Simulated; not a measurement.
# Zr17SiS36: the cost of one run

Method: DFT, PBE, plane-wave PAW, default files, scalar-relativistic, as far as a step names no other.

1 further run of the same task is left out (it didn't finish).

## Step 1: The system as given

It takes space group P-3m1 (No. 164, trigonal). Conventional cell: a = 11.074 Å, b = 11.074 Å, c = 12.082 Å, α = 90.00°, β = 90.00°, γ = 120.00°. Si (site symmetry -3m) has 6 S at 2.57 Å as nearest neighbours. Around Zr (site symmetry -3m) lie 6 S at 2.57 Å. Zr (site symmetry 2) has 6 S at 2.57 Å as nearest neighbours. Zr (site symmetry 3m) is surrounded by 6 S at 2.57 Å. Around S (site symmetry m) lie 3 Zr at 2.57 Å. S (site symmetry m) has 1 Si at 2.57 Å and 2 Zr at 2.57 Å as nearest neighbours. Only part of the 12 independent sites is listed.

As a file:

```xyz
54
Lattice="11.0741 0.0000 0.0000 -5.5371 9.5905 0.0000 0.0000 0.0000 12.0822" Properties=species:S:1:pos:R:3 pbc="T T T"
Si    0.0000    0.0000    0.0000
Zr    0.0000    0.0000    6.0411
Zr   -1.8457    3.1968    0.0000
Zr   -1.8457    3.1968    6.0411
Zr   -3.6914    6.3937    0.0000
Zr   -3.6914    6.3937    6.0411
Zr    3.6914    0.0000    0.0000
Zr    3.6914    0.0000    6.0411
Zr    1.8457    3.1968    0.0000
Zr    1.8457    3.1968    6.0411
Zr    0.0000    6.3937    0.0000
Zr    0.0000    6.3937    6.0411
Zr    7.3828    0.0000    0.0000
Zr    7.3828    0.0000    6.0411
Zr    5.5371    3.1968    0.0000
Zr    5.5371    3.1968    6.0411
Zr    3.6914    6.3937    0.0000
Zr    3.6914    6.3937    6.0411
S     1.8457    1.0656    4.6038
S     1.8457    1.0656   10.6449
S     0.0000    4.2624    4.6038
S     0.0000    4.2624   10.6449
S    -1.8457    7.4593    4.6038
S    -1.8457    7.4593   10.6449
S     5.5371    1.0656    4.6038
S     5.5371    1.0656   10.6449
S     3.6914    4.2624    4.6038
S     3.6914    4.2624   10.6449
S     1.8457    7.4593    4.6038
S     1.8457    7.4593   10.6449
S     9.2285    1.0656    4.6038
S     9.2285    1.0656   10.6449
S     7.3828    4.2624    4.6038
S     7.3828    4.2624   10.6449
S     5.5371    7.4593    4.6038
S     5.5371    7.4593   10.6449
S     0.0000    2.1312    1.4372
S     0.0000    2.1312    7.4783
S    -1.8457    5.3281    1.4372
S    -1.8457    5.3281    7.4783
S    -3.6914    8.5249    1.4372
S    -3.6914    8.5249    7.4783
S     3.6914    2.1312    1.4372
S     3.6914    2.1312    7.4783
S     1.8457    5.3281    1.4372
S     1.8457    5.3281    7.4783
S     0.0000    8.5249    1.4372
S     0.0000    8.5249    7.4783
S     7.3828    2.1312    1.4372
S     7.3828    2.1312    7.4783
S     5.5371    5.3281    1.4372
S     5.5371    5.3281    7.4783
S     3.6914    8.5249    1.4372
S     3.6914    8.5249    7.4783
```

Atom 1 of the input is the impurity.

## Step 2: First run, atoms as given

Contents of input.yaml:

```yaml
crystal:
  lattice:
    - [11.0741476494, 0.0, 0.0]
    - [-5.5370738247, 9.5904931896, 0.0]
    - [0.0, 0.0, 12.08215402]
  atoms:
    - { symbol: Si, position: [0.0, 0.0, 0.0] }
    - { symbol: Zr, position: [0.0, 0.0, 0.5] }
    - { symbol: Zr, position: [0.0, 0.3333333333, 0.0] }
    - { symbol: Zr, position: [0.0, 0.3333333333, 0.5] }
    - { symbol: Zr, position: [0.0, 0.6666666667, 0.0] }
    - { symbol: Zr, position: [0.0, 0.6666666667, 0.5] }
    - { symbol: Zr, position: [0.3333333333, 0.0, 0.0] }
    - { symbol: Zr, position: [0.3333333333, 0.0, 0.5] }
    - { symbol: Zr, position: [0.3333333333, 0.3333333333, 0.0] }
    - { symbol: Zr, position: [0.3333333333, 0.3333333333, 0.5] }
    - { symbol: Zr, position: [0.3333333333, 0.6666666667, 0.0] }
    - { symbol: Zr, position: [0.3333333333, 0.6666666667, 0.5] }
    - { symbol: Zr, position: [0.6666666667, 0.0, 0.0] }
    - { symbol: Zr, position: [0.6666666667, 0.0, 0.5] }
    - { symbol: Zr, position: [0.6666666667, 0.3333333333, 0.0] }
    - { symbol: Zr, position: [0.6666666667, 0.3333333333, 0.5] }
    - { symbol: Zr, position: [0.6666666667, 0.6666666667, 0.0] }
    - { symbol: Zr, position: [0.6666666667, 0.6666666667, 0.5] }
    - { symbol: S, position: [0.2222222222, 0.1111111111, 0.381045015] }
    - { symbol: S, position: [0.2222222222, 0.1111111111, 0.881045015] }
    - { symbol: S, position: [0.2222222222, 0.4444444444, 0.381045015] }
    - { symbol: S, position: [0.2222222222, 0.4444444444, 0.881045015] }
    - { symbol: S, position: [0.2222222222, 0.7777777778, 0.381045015] }
    - { symbol: S, position: [0.2222222222, 0.7777777778, 0.881045015] }
    - { symbol: S, position: [0.5555555556, 0.1111111111, 0.381045015] }
    - { symbol: S, position: [0.5555555556, 0.1111111111, 0.881045015] }
    - { symbol: S, position: [0.5555555556, 0.4444444444, 0.381045015] }
    - { symbol: S, position: [0.5555555556, 0.4444444444, 0.881045015] }
    - { symbol: S, position: [0.5555555556, 0.7777777778, 0.381045015] }
    - { symbol: S, position: [0.5555555556, 0.7777777778, 0.881045015] }
    - { symbol: S, position: [0.8888888889, 0.1111111111, 0.381045015] }
    - { symbol: S, position: [0.8888888889, 0.1111111111, 0.881045015] }
    - { symbol: S, position: [0.8888888889, 0.4444444444, 0.381045015] }
    - { symbol: S, position: [0.8888888889, 0.4444444444, 0.881045015] }
    - { symbol: S, position: [0.8888888889, 0.7777777778, 0.381045015] }
    - { symbol: S, position: [0.8888888889, 0.7777777778, 0.881045015] }
    - { symbol: S, position: [0.1111111111, 0.2222222222, 0.118954985] }
    - { symbol: S, position: [0.1111111111, 0.2222222222, 0.618954985] }
    - { symbol: S, position: [0.1111111111, 0.5555555556, 0.118954985] }
    - { symbol: S, position: [0.1111111111, 0.5555555556, 0.618954985] }
    - { symbol: S, position: [0.1111111111, 0.8888888889, 0.118954985] }
    - { symbol: S, position: [0.1111111111, 0.8888888889, 0.618954985] }
    - { symbol: S, position: [0.4444444444, 0.2222222222, 0.118954985] }
    - { symbol: S, position: [0.4444444444, 0.2222222222, 0.618954985] }
    - { symbol: S, position: [0.4444444444, 0.5555555556, 0.118954985] }
    - { symbol: S, position: [0.4444444444, 0.5555555556, 0.618954985] }
    - { symbol: S, position: [0.4444444444, 0.8888888889, 0.118954985] }
    - { symbol: S, position: [0.4444444444, 0.8888888889, 0.618954985] }
    - { symbol: S, position: [0.7777777778, 0.2222222222, 0.118954985] }
    - { symbol: S, position: [0.7777777778, 0.2222222222, 0.618954985] }
    - { symbol: S, position: [0.7777777778, 0.5555555556, 0.118954985] }
    - { symbol: S, position: [0.7777777778, 0.5555555556, 0.618954985] }
    - { symbol: S, position: [0.7777777778, 0.8888888889, 0.118954985] }
    - { symbol: S, position: [0.7777777778, 0.8888888889, 0.618954985] }
kpoints:
  mp_grid: { grid: [2, 2, 2] }
scf:
  occupations: { method: fermi_dirac, width: 0.01 }
hamiltonian:
  xc: pbe
  pseudopotentials: { kind: paw }
output:
  forces: true
  stress: true
  populations: true
  efg:
    quadrupole_moments_barn: { Zr: -0.176, S: -0.0694 }
    contact_densities: true
```

Run with:

```
dft run input.yaml --threads 4 --pin off --max-ram 8192MiB --backend cpu --events-out ev --progress --plain --runs-dir out
```

Q: Estimate wall time and peak memory on 4 threads of Arm Neoverse V2, shared host.

About 47 s, with a peak of 6.3 GiB.
